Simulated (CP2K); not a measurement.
**Si in CP2K: the effect of functional**

The system is Si.

```
CELL_PARAMETERS angstrom
3.84928 0.00000 0.00000
1.92464 3.33357 0.00000
1.92464 1.11119 3.14292
ATOMIC_POSITIONS crystal
Si 0.50000 0.50000 0.50000
Si 0.75000 0.75000 0.75000
```

Alike in all runs:

- Program: CP2K 2026.2
- Task: single point
- Potentials or basis: POTENTIAL_UZH Si GTH-PBE-q4; TZVP-MOLOPT-PBE-GTH basis
- Density cutoff: 9184 eV
- k mesh: 8 × 8 × 8
- Occupations: fermi-dirac, width 0.05 eV
- Spin: no spin polarisation

```csv
functional,gap on the mesh (eV),pressure (GPa)
PBE,0.72,1.2
LDA,0.58,0.6
WC,0.61,0.4
PW91,0.75,1.0
BEEF-vdW,0.92,0.0
M06-L,?,?
```

Problem. What does the run with functional M06-L give?

Solution. gap on the mesh 1.31 eV; pressure -0.3 GPa.

Caveats: the basis of atomic orbitals isn't converged, which shifts pressures, moduli and gaps; the potentials were made for another functional, which shifts forces and pressure (some runs).

A k mesh can miss the band edges.

Cost: 6 timed runs behind this (inputs of 2 atoms) needed 32 to 83 s of wall time each (median 33 s), on one thread of Arm Neoverse V1. Of these: LDA single point, 32 s; M06-L single point, 83 s. This isn't a like-for-like benchmark. The hosts were shared, so the times are rough.
